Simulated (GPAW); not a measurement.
The system is CuI (Marshite).

```
I Cu
1.0
     0.00000    3.03150    3.03150
     3.03150    0.00000    3.03150
     3.03150    3.03150    0.00000
I Cu
1 1
Direct
  0.00000 0.00000 0.00000
  0.75000 0.75000 0.75000
```

| Item | Value |
| --- | --- |
| Program | GPAW 26.7.0 |
| Task | relaxation of cell and atoms |
| Functional | PBEsol |
| Dispersion | D4 |
| Potentials or basis | PAW data sets generated in the run's folder for this functional |
| Cutoff | 600 eV |
| Basis | pw |
| k mesh | 8 × 8 × 8 |
| Occupations | fermi-dirac, width 0.05 eV |
| Spin | no spin polarisation |

At the start: pressure -3.1 GPa; volume 27.86 Å³/atom.

Q: How do energy, volume and symmetry change on relaxing?

A: Over 4 steps the energy falls by 18.5 meV/atom and the volume is 26.01 Å³/atom (-6.7 %); space group F-43m (No. 216, to 0.05 Å).

Step by step:
| step | energy change (eV) | largest force (eV/Å) | pressure (GPa) | volume (Å³) |
| --- | --- | --- | --- | --- |
| 1 | 0.0000 | 0.0000 | -3.06 | 55.72 |
| 2 | -0.0110 | 0.0000 | -2.64 | 55.09 |
| 3 | -0.0365 | 0.0000 | 0.38 | 51.61 |
| 4 | -0.0371 | 0.0000 | -0.04 | 52.01 |

Final structure:
```
CELL_PARAMETERS angstrom
0.00000 2.96272 2.96272
2.96272 0.00000 2.96272
2.96272 2.96272 0.00000
ATOMIC_POSITIONS crystal
I 0.00000 0.00000 0.00000
Cu 0.75000 0.75000 0.75000
```

Caveat: with this Cu data set, volumes or pressures lay over 1.5 % or 2 GPa off other programs in two to four cells of ten; the real-space grid changes only in steps as the cell moves.

Time and hardware: the PBEsol+D4 cell relaxation behind this (2 atoms in its input) took 1.7 min (wall time) on one thread of Intel Xeon Platinum 8375C (Ice Lake). The host was shared, so the time is rough.
